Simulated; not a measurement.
A run of the program is set up as follows.

input.yaml

```yaml
crystal:
  lattice:
    - [3.8417188846, 0.0, 0.0]
    - [-1.9208594423, 3.3270261483, 0.0]
    - [0.0, 0.0, 6.33293273]
  atoms:
    - { symbol: Ga, position: [0.3333333333, 0.6666666667, 5.449e-05] }
    - { symbol: Ga, position: [0.6666666667, 0.3333333333, 0.50005449] }
    - { symbol: P, position: [0.3333333333, 0.6666666667, 0.37394551] }
    - { symbol: P, position: [0.6666666667, 0.3333333333, 0.87394551] }
hamiltonian:
  xc: lda
  pseudopotentials: { kind: paw }
kpoints:
  mp_grid: { grid: [8, 8, 4] }
scf:
  occupations: { method: fixed }
output:
  eigenvalues: true
dielectric:
  method: response
```

Potentials or basis: built-in PAW.

Command:

```bash
$ dft run input.yaml --threads 2 --pin off --max-ram 5632MiB --backend cpu --events-out ev --progress --plain --runs-dir out
```

Task: Predict the electronic dielectric tensor (diagonal).

Result: 10.48, 10.48, 10.90.

Task: What does it give for the Born charges (mean of the diagonal)?

Result: Ga +2.04; P -2.04 e.

Task: What does it give for the band gap on the k mesh?

Result: 1.20 eV, direct.

Electronic dielectric tensor:
```
10.48  0.00  0.00
 0.00 10.48  0.00
 0.00  0.00 10.90
```

 A k mesh can miss the band edges.

The run behind this (4 atoms in its input) took 2.1 min on 2 threads of Intel Xeon Platinum 8488C (Sapphire Rapids), with a peak memory of 1.6 GiB. The host was shared, so the time is rough. The program was a development build.
